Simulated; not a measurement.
A 3-atom cell of MgCl2 started from a crystallographic database (r2SCAN+rVV10 geometry), in the program:

```xyz
3
Lattice="3.6233 0.0000 0.0000 -1.8116 3.1378 0.0000 0.0000 0.0000 5.8375" Properties=species:S:1:pos:R:3 pbc="T T T"
Mg    0.0000    0.0000    0.0000
Cl    0.0000    2.0919    1.3685
Cl    1.8116    1.0459    4.4690
```

G0W0@PBE with 363 empty bands, a screening cutoff of 180 eV and a 6×6×4 mesh (PAW, contour deformation) gives 8.112 eV over the mesh points, from a PBE gap of 5.554 eV; it sums over 375 bands with 373 plane waves in the screening and a wave cutoff of 420 eV. The G0W0 figures hold for the stated bands, cutoff and mesh and aren't extrapolated. No spin polarisation and no zero-point or thermal motion.

Question: Estimate the gap with starting point r2SCAN, with them a wave cutoff of 500 eV.

Answer: 8.538 eV (+0.426 eV), from a Kohn-Sham gap of 6.408 eV.

Question: Estimate the gap with starting point HSE06.

Answer: 8.735 eV (+0.623 eV), from a Kohn-Sham gap of 6.951 eV.

Question: Another run gave a Kohn-Sham gap of 5.552 eV and a G0W0 gap of 8.107 eV, summing over 375 bands with 373 plane waves in the screening and a wave cutoff of 1143 eV. What was changed?

Answer: Potentials of the kind norm-conserving, with them a wave cutoff of 1143 eV. The wave cutoff gives it away.

Time and hardware: 4 timed runs behind this (inputs of 3 atoms) took 58 s to 8.8 min of wall time each, on one NVIDIA H100 GPU, with one thread of AMD EPYC 7R13 (Zen 3). The hosts were shared with other jobs. The program was a development build.
